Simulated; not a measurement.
Density of states of Ti2AlC (P6_3/mmc, a = 3.066 Å, b = 3.066 Å, c = 13.744 Å, α = 90.00°, β = 90.00°, γ = 120.00°), in states per eV and primitive cell, averaged over bins of 0.5 eV. Level of theory: DFT PBE, scalar-relativistic, plane waves, PAW.

Cutoff 420 eV; k points 12×12×4 on the computed 8-atom cell (Γ-centred); Gaussian smearing, width 0.10 eV; no spin polarisation.

The cell is relaxed at this level. The states (both spins) are summed by tetrahedra on a 18×18×6 mesh at the self-consistent density. Energies are bin centres; the table starts no lower than −8 eV and ends at 6 eV, or lower where the solved bands end.

It is a metal at this level.

| E − E_F (eV) | total | Ti 3d | Al 3p | C 2p | Al 3s |
| --- | --- | --- | --- | --- | --- |
| -7.70 | 0.31 | 0.00 | 0.03 | 0.01 | 0.17 |
| -7.20 | 0.81 | 0.03 | 0.16 | 0.01 | 0.43 |
| -6.70 | 0.83 | 0.06 | 0.25 | 0.01 | 0.36 |
| -6.20 | 0.86 | 0.08 | 0.30 | 0.02 | 0.32 |
| -5.70 | 0.91 | 0.12 | 0.32 | 0.04 | 0.30 |
| -5.20 | 1.32 | 0.25 | 0.35 | 0.20 | 0.28 |
| -4.70 | 2.51 | 0.63 | 0.32 | 0.87 | 0.20 |
| -4.20 | 4.03 | 1.16 | 0.37 | 1.62 | 0.21 |
| -3.70 | 3.98 | 1.15 | 0.49 | 1.39 | 0.55 |
| -3.20 | 4.54 | 1.60 | 0.28 | 1.97 | 0.34 |
| -2.70 | 8.22 | 3.15 | 0.43 | 3.96 | 0.37 |
| -2.20 | 4.43 | 1.95 | 0.36 | 1.88 | 0.15 |
| -1.70 | 2.35 | 0.69 | 1.08 | 0.22 | 0.18 |
| -1.20 | 6.82 | 3.67 | 2.09 | 0.38 | 0.19 |
| -0.70 | 7.12 | 4.62 | 1.79 | 0.16 | 0.13 |
| -0.20 | 3.27 | 2.62 | 0.36 | 0.08 | 0.08 |
| 0.30 | 3.22 | 2.71 | 0.26 | 0.05 | 0.04 |
| 0.80 | 4.08 | 3.52 | 0.29 | 0.10 | 0.01 |
| 1.30 | 4.61 | 4.07 | 0.24 | 0.11 | 0.01 |
| 1.80 | 8.52 | 7.17 | 0.44 | 0.31 | 0.17 |
| 2.30 | 5.48 | 4.68 | 0.26 | 0.16 | 0.19 |
| 2.80 | 10.64 | 9.27 | 0.57 | 0.40 | 0.13 |
| 3.30 | 7.58 | 5.90 | 0.88 | 0.38 | 0.13 |
| 3.80 | 4.84 | 2.84 | 0.75 | 0.38 | 0.46 |
| 4.30 | 5.43 | 2.85 | 0.56 | 0.86 | 0.48 |
| 4.80 | 6.65 | 3.31 | 0.69 | 1.21 | 0.44 |

The columns after the total are the main Löwdin projections on the occupied valence shells of the potentials; 4 others are left out. The rest of the total lies in those, in shells that are empty in the free atom, which aren't projected, and between the atoms.

Whether Ti2AlC exists in this form wasn't checked.

Timing: 4 timed runs behind this needed 1.9 to 67 s of wall time each, on 1 to 4 threads of Arm Neoverse V1 (where recorded). Of these: PBE single point, 67 s on 2 threads. Launch command of the longest: `dft run input.yaml --threads 2 --pin off --max-ram 5120MiB --backend cpu --events-out ev --progress --plain --runs-dir out`. Some hosts were shared, so the times are rough. The program was a development build.
